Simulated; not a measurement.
Runs of the program on NbB2. Symmetry: P6/mmm, No. 191, hexagonal system. Conventional cell: a = 3.086 Å, b = 3.086 Å, c = 3.306 Å, α = 90.00°, β = 90.00°, γ = 120.00°. Around Nb (site symmetry 6/mmm) lie 12 B at 2.43 Å. Around B (site symmetry -6m2) lie 3 B at 1.78 Å.

```tsv
task	level	spin	cell	k mesh	cutoff (eV)	points for each segment of the path	gap on the mesh (eV)	pressure (GPa)	relaxed volume (Å³/atom)
relaxation of cell and atoms	revPBE	off	relaxed	10 × 10 × 8	420	-	-	0.0	9.38
band structure	r2SCAN	SOC, no magnetisation	as given	7 × 7 × 6	500	14	none	5.0	-
band structure	revPBE	off	as given	10 × 10 × 8	420	14	none	9.4	-
relaxation of cell and atoms	BLYP	off	relaxed	10 × 10 × 8	420	-	none	0.0	(b)
band structure	BLYP	off	as given	10 × 10 × 8	420	14	none	15.1	-
band structure	r2SCAN	off	as given	10 × 10 × 8	500	14	none	(a)	-
```

Alike in all rows: potentials or basis built-in PAW; smearing fermi-dirac 0.05 eV.

Problem. Fill in the values left out.

Solution. (a) 4.8; (b) 9.59.

Caveats: the PAW data sets come from PBE, with cores solved anew for the run's functional, which leaves a small shift of forces and pressure; the plane-wave basis is chosen anew once the cell has moved, so the energies of steps on either side of that aren't comparable (some runs); so large a pressure means that the cell lies far from this level's equilibrium, or that cutoff or potentials fall short (some runs).

A k mesh can miss the band edges, and rows without SOC leave out spin-orbit coupling on Nb.

A gap of «none» marks a metal or a gap under the smearing width.

Runs at the PBE level aren't shown here.

Wall-clock times with 3 atoms in the input: BLYP band structure, 0.75 s; revPBE band structure, 0.81 s; r2SCAN band structure, 1.3 s; revPBE cell relaxation, 2.1 s; BLYP cell relaxation, 2.4 s; r2SCAN band structure with spin-orbit coupling, 6.1 s. They ran on 2 threads of AMD EPYC 9R45 (Zen 5). The times give a sense of scale, and aren't a controlled comparison. The hosts were shared, so the times are rough. The program was a development build.
